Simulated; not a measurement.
Structures of P₂Ru: which is lowest?

Plane-wave DFT with scalar-relativistic PAW potentials, cutoff 420 eV, Γ-centred meshes chosen by cell and gap, Gaussian smearing with energies taken to zero width. Every cell was relaxed (cell and atoms) in a run of its own, within the symmetry of its start. Functional: PBE+D3(BJ).

Relaxed structures (starts from databases or built by putting these elements on another compound's sites):
A. P6_3/mmc, 6 atoms in the computed cell, a = 2.964 Å, c = 11.032 Å; sites (symmetry × multiplicity) Ru -6m2 × 2, P 3m. × 4; start: built
B. P-6m2, 3 atoms in the computed cell, a = 2.947 Å, c = 7.049 Å; sites (symmetry × multiplicity) Ru -6m2 × 1, P 3m. × 2; start: built

Problem. Rank them by energy. Could pressure change the order?

Solution.
| structure | group | E − E(lowest) (meV/atom) | V (Å³/atom) | gap on mesh (eV) |
| --- | --- | --- | --- | --- |
| A | P6_3/mmc | 0.0 | 13.99 | 0.00 |
| B | P-6m2 | 135 | 17.68 | 0.14 |

A is lowest, 135 meV/atom under B. The lowest is also the densest of these, so pressure wouldn't bring one of the others in at first order. Other structures may lie lower than all of these, and vibrations aren't counted.

Of two timed runs behind this (PBE+D3(BJ) cell relaxation; inputs of 3 to 6 atoms), the shorter needed 12 s of wall time and the longer 69 s, on one thread of Intel Xeon 6975P-C (Granite Rapids) or Intel Xeon at 2.7 GHz. The hosts were shared with other jobs. The program was a development build.
